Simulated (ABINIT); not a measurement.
Runs of ABINIT 10.8.3 (patched build) on NbRu. The structure is monoclinic, space group C2/m (No. 12). The conventional cell has a = 4.658 Å, b = 3.274 Å, c = 4.237 Å, α = 90.00°, β = 90.20°, γ = 90.00°. Around Ru (site symmetry 2/m) lie 4 Nb at 2.68 Å and 4 Ru at 2.85 Å. Nb (site symmetry 2/m) is surrounded by 4 Ru at 2.68 Å and 4 Nb at 2.85 Å. The cell comes from a database or a generator and needn't be the stable form of this composition.

```tsv
task	level	cutoff (eV)	fine-grid cutoff	gap on the mesh (eV)	pressure (GPa)
single point	BLYP	517	1034.03 eV	none	6.7
single point	SCAN	517	1034.03 eV	none	(a)
single point	AM05	517	1034.03 eV	none	-11.2
single point	RPBE	517	1034.03 eV	none	(b)
single point	PW91	517	1034.03 eV	none	-2.6
single point	PBEsol	517	1034.03 eV	none	-10.1
single point	WC	517	1034.03 eV	none	-8.8
```

Alike in all rows: potentials or basis JTH PAW PBE v2.0; no spin polarisation; cell as given; k mesh 10 × 10 × 6; smearing fermi-dirac 0.05 eV.

Q: Fill in the values left out.

A: (a) -8.4; (b) 0.5.

Caveats: the PAW data sets were made with another functional, which shifts forces and pressure a little.

A k mesh can miss the band edges, and the runs leave out spin-orbit coupling on Nb, Ru.

A gap of «none» marks a metal or a gap under the smearing width.

Wall times with 2 atoms in the input: RPBE single point, 80 s; WC single point, 80 s; BLYP single point, 81 s; AM05 single point, 83 s; PBEsol single point, 84 s; PW91 single point, 84 s; SCAN single point, 4.9 min. They ran on one thread of Arm Neoverse V2. Launch command: `abinit run.abi > log 2>&1`. Each time covers all that its run computed. The hosts were shared with other jobs, which can slow a run.
